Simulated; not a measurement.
The system is LuHg.

```
Hg Lu
1.0
     3.60700    0.00000    0.00000
     0.00000    3.60700    0.00000
     0.00000    0.00000    3.60700
Hg Lu
1 1
Direct
  0.00000 0.00000 0.00000
  0.50000 0.50000 0.50000
```

| Item | Value |
| --- | --- |
| Program | unnamed code |
| Task | relaxation of cell and atoms |
| Functional | PBEsol |
| Dispersion | D4 |
| Potentials or basis | built-in PAW |
| Cutoff | 420 eV (not typed: the program's choice for these potentials) |
| k mesh | 7 × 7 × 7 |
| Occupations | fermi-dirac, width 0.05 eV |
| Spin | no spin polarisation |

At the start: volume 23.46 Å³/atom.

Question: How do energy, volume and symmetry change on relaxing?

Answer: It ends after 5 steps and the volume is 22.69 Å³/atom (-3.3 %); space group Pm-3m (No. 221, to 0.05 Å).

The path:
```csv
step,energy change (eV),largest force (eV/Å),volume (Å³)
1,0.0000,0.0000,46.93
2,-0.0054,0.0000,44.17
3,-0.0138,0.0000,45.44
4,-0.0138,0.0000,45.38
5,-0.0133,0.0000,45.38
```

Final structure:
```cif
data_structure
_symmetry_space_group_name_H-M 'P 1'
_symmetry_Int_Tables_number 1
_cell_length_a 3.5668
_cell_length_b 3.5668
_cell_length_c 3.5668
_cell_angle_alpha 90.000
_cell_angle_beta 90.000
_cell_angle_gamma 90.000
_cell_volume 45.38
loop_
_atom_site_label
_atom_site_type_symbol
_atom_site_fract_x
_atom_site_fract_y
_atom_site_fract_z
_atom_site_occupancy
Hg1 Hg 0.00000 0.00000 0.00000 1
Lu1 Lu 0.50000 0.50000 0.50000 1
```

Caveat: the plane-wave basis is chosen anew once the cell has moved, so the energies of steps on either side of that aren't comparable; pairwise dispersion overbinds metals, which lowers pressure and volume; the PAW data sets come from PBE, with cores solved anew for the run's functional, which leaves a small shift of forces and pressure.

Cost: the PBEsol+D4 cell relaxation behind this (2 atoms in its input) took 5.2 s of wall time on 2 threads of Arm Neoverse V2, with a peak memory of 0.33 GiB. The command was `dft run input.yaml --threads 2 --pin off --max-ram 5632MiB --backend cpu --events-out ev --progress --plain --runs-dir out`. The host was shared with other jobs. The program was a development build.
